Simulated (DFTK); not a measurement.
Runs of DFTK 0.8.2 on ScF3. It takes space group Pm-3m (No. 221, cubic). Conventional cell: a = 4.012 Å, b = 4.012 Å, c = 4.012 Å, α = 90.00°, β = 90.00°, γ = 90.00°. Sc (site symmetry m-3m) is surrounded by 6 F at 2.01 Å. F (site symmetry 4/mmm) is surrounded by 2 Sc at 2.01 Å. 

```tsv
task	level	potentials or basis	k mesh	cutoff (eV)	mesh quality	gap on the mesh (eV)	pressure (GPa)
band structure	TASK	SG15 1.2 (PBE)	4 × 4 × 4	1225	not flagged	8.19	11.3
band structure	LDA	dojo.nc.sr.lda.v0_4_1.standard.upf (LDA)	6 × 6 × 6	1143	not flagged	6.24	(b)
band structure	BJ06	SG15 1.2 (PBE)	4 × 4 × 4	1225	not flagged	6.83	-
band structure	PBEsol	PseudoDojo 0.4 stringent (PBEsol)	6 × 6 × 6	1143	not flagged	(a)	0.3
```

Alike in all rows: no spin polarisation; cell as given; smearing fermi-dirac 0.05 eV.

Q: Estimate the missing entries.

A: (a) 6.31; (b) -3.2.

Caveats: the program warned that the kinetic-energy density falls under its von Weizsäcker bound, which can give unphysical results (some runs); the potentials were made for another functional, which shifts forces and pressure (some runs); the program leaves the constant c of mgga_x_tb09 at 1, so the potential is Becke-Johnson's (BJ06) and not Tran and Blaha's, with levels but no total energy (some runs).

Runs at the PBE level aren't shown here.

Time and hardware: 4 timed runs behind this (inputs of 4 atoms) took 2.8 to 5.3 min of wall time each, on one thread of Intel Xeon 6975P-C (Granite Rapids). Of these: PBEsol band structure, 2.8 min; LDA band structure, 2.8 min; TASK band structure, 5.3 min. Launch command: `julia --threads=1 run.jl`. The times give a sense of scale, and aren't a controlled comparison. The hosts were shared with other jobs, which can slow a run.
